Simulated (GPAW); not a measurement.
The system is SnO2 (Cassiterite).

```xyz
6
Lattice="4.7380 0.0000 0.0000 0.0000 4.7380 0.0000 0.0000 0.0000 3.1865" Properties=species:S:1:pos:R:3 pbc="T T T"
Sn    2.3690    2.3690    1.5933
Sn    0.0000    0.0000    0.0000
O     3.8240    0.9140    1.5933
O     3.2830    3.2830    0.0000
O     0.9140    3.8240    1.5933
O     1.4550    1.4550    0.0000
```

- Program: GPAW 26.7.0
- Task: relaxation of cell and atoms
- Functional: OLYP
- Potentials or basis: PAW data sets generated in the run's folder for this functional
- Cutoff: 800 eV
- Basis: pw
- k mesh: 4 × 4 × 5
- Occupations: fermi-dirac, width 0.05 eV
- Spin: no spin polarisation

At the start: pressure 10.5 GPa; volume 11.92 Å³/atom.

Task: Where does the relaxation end?

Result: Over 12 steps the energy falls by 21.4 meV/atom and the volume is 12.59 Å³/atom (+5.6 %); space group P4_2/mnm (No. 136, to 0.05 Å).

The path:
| step | energy change (eV) | largest force (eV/Å) | pressure (GPa) | volume (Å³) |
| --- | --- | --- | --- | --- |
| 1 | 0.0000 | 0.2027 | 10.53 | 71.53 |
| 2 | -0.0268 | 0.1108 | 9.16 | 71.93 |
| 3 | -0.1089 | 0.2554 | 1.82 | 74.44 |
| 4 | -0.1154 | 0.2272 | 0.72 | 74.91 |
| 5 | -0.1225 | 0.0964 | -0.33 | 75.45 |
| 6 | -0.1241 | 0.0089 | -0.30 | 75.51 |
| 7 | -0.1246 | 0.0306 | -0.10 | 75.46 |
| 8 | -0.1251 | 0.0545 | 0.11 | 75.41 |
| 9 | -0.1261 | 0.0715 | 0.36 | 75.37 |
| 10 | -0.1278 | 0.0565 | 0.39 | 75.41 |
| 11 | -0.1283 | 0.0204 | 0.18 | 75.51 |
| 12 | -0.1285 | 0.0025 | 0.03 | 75.56 |

Final structure:
```cif
data_structure
_symmetry_space_group_name_H-M 'P 1'
_symmetry_Int_Tables_number 1
_cell_length_a 4.8472
_cell_length_b 4.8472
_cell_length_c 3.2160
_cell_angle_alpha 90.000
_cell_angle_beta 90.000
_cell_angle_gamma 90.000
_cell_volume 75.56
loop_
_atom_site_label
_atom_site_type_symbol
_atom_site_fract_x
_atom_site_fract_y
_atom_site_fract_z
_atom_site_occupancy
Sn1 Sn 0.50000 0.50000 0.50000 1
Sn2 Sn 0.00000 0.00000 0.00000 1
O1 O 0.80706 0.19294 0.50000 1
O2 O 0.69294 0.69294 0.00000 1
O3 O 0.19294 0.80706 0.50000 1
O4 O 0.30706 0.30706 0.00000 1
```

Caveat: the k mesh is coarse; the real-space grid changes only in steps as the cell moves.

Cost: the OLYP cell relaxation behind this (6 atoms in its input) took 5 min (wall time) on one thread of Intel Xeon 6975P-C (Granite Rapids). The host was shared with other jobs, which can slow a run.
